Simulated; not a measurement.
**Sensitivity of the gradients in Na6S2ClO8F to the input**

Cell: a structure deposited in the COD, atoms as given.

Space group Fm-3m (No. 225); a = 10.0800 Å.

```
site  Wyckoff  site symmetry       x       y       z
  Na      24e           4m.m  0.2260  0.5000  0.5000
   S       8c           -43m  0.2500  0.2500  0.2500
  Cl       4b           m-3m  0.5000  0.5000  0.5000
   O      32f            .3m  0.1640  0.1640  0.1640
   F       4a           m-3m  0.0000  0.0000  0.0000
```

One atom of each set is listed; the run and its k-mesh use a cell of 18 atoms with edges of 7.13, 7.13, 7.13 Å.

Reference run. All values are calculated (DFT, PBE, plane waves and PAW, scalar-relativistic, 420 eV cutoff, Γ-centred 4×4×4 k-points, Fermi–Dirac smearing 0.02 eV), not measured.

(1) The input is changed as follows: `hamiltonian.hubbard`: not typed → {sites: [{species: Cl, l: p, u_eff: 40.0}]}; `scf.max_iter`: not typed → 100. What happens to V_zz (10²¹ V/m²) and η?

## Answers

(1) 

```
site  V_zz reference  η reference  V_zz changed  η changed
  Na           -0.14         0.00         -0.24       0.00
   O           13.72         0.00         13.73       0.00
```

The largest change of V_zz is on Na, from -0.14 to -0.24. Sites without a gradient aren't listed. SCF iterations: 7 and 10. The changed input holds an enormous U, so its numbers aren't properties of the crystal.

On the reference run: The largest force is 0.3 eV/Å, so the atoms aren't at the calculated equilibrium and relaxing them would move these values.

Time and hardware: of two timed runs behind this (inputs of 18 atoms), the shorter took 14 s of wall time and the longer 18 s, on one thread of Arm Neoverse V2. Launch command: `dft run input.yaml --threads 1 --pin off --max-ram 2560MiB --backend cpu --events-out ev --progress --plain --runs-dir out`. The hosts were shared with other jobs. The program was a development build.
